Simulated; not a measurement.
SnH8N2Cl6: ³⁷Cl nuclear quadrupole resonance

Cell: a Materials Project structure (computed, not necessarily an observed phase), atoms as given.

Space group Fm-3m (No. 225); a = 9.9890 Å.

| site | Wyckoff | site symmetry | x | y | z |
| --- | --- | --- | --- | --- | --- |
| Sn | 4a | m-3m | 0.0000 | 0.0000 | 0.0000 |
| H | 32f | .3m | 0.1907 | 0.3093 | 0.1907 |
| N | 8c | -43m | 0.2500 | 0.2500 | 0.2500 |
| Cl | 24e | 4m.m | 0.5000 | 0.2449 | 0.5000 |

One atom of each set is listed; the run and its k-mesh use a cell of 17 atoms with edges of 7.06, 7.06, 7.06 Å.

Computed with an electronic-structure code: DFT, PBE, plane waves and PAW, scalar-relativistic, 420 eV cutoff, Γ-centred 5×5×5 k-points, Fermi–Dirac smearing 0.02 eV.

³⁷Cl: I = 3/2, Q = -63.93 mb (year-2017 value). Static lattice, zero field.

(1) Predict the zero-field ³⁷Cl lines of each site.

(2) And for ³⁵Cl (I = 3/2, Q = -81.12 mb) on Cl?

Answers

(1) For I = 3/2 there is one line, ν = (|C_Q|/2)(1 + η²/3)^½.

```tsv
site	atoms	V_zz (10²¹ V/m²)	C_Q (MHz)	η	line frequencies (MHz)
Cl	6	16.66	-25.8	0.00	12.9
```

(2) C_Q scales with Q to -32.7 MHz, with lines at 16.3 MHz.

An axis of threefold or higher order runs through Cl, so V_zz lies along it and η is zero.

The largest force is 0.3 eV/Å, so the atoms aren't at the calculated equilibrium and relaxing them would move these values. Without spin–orbit coupling (the program notes it for Sn) the gradients can shift by some per cent, and by up to a factor of two, as the program warns.

Cost: the run behind this (17 atoms in its input) took 15 s (wall time) on one thread of Arm Neoverse V1. The command was `dft run input.yaml --threads 1 --pin off --max-ram 2560MiB --backend cpu --events-out ev --progress --plain --runs-dir out`. The host was shared with other jobs. The program was a development build.
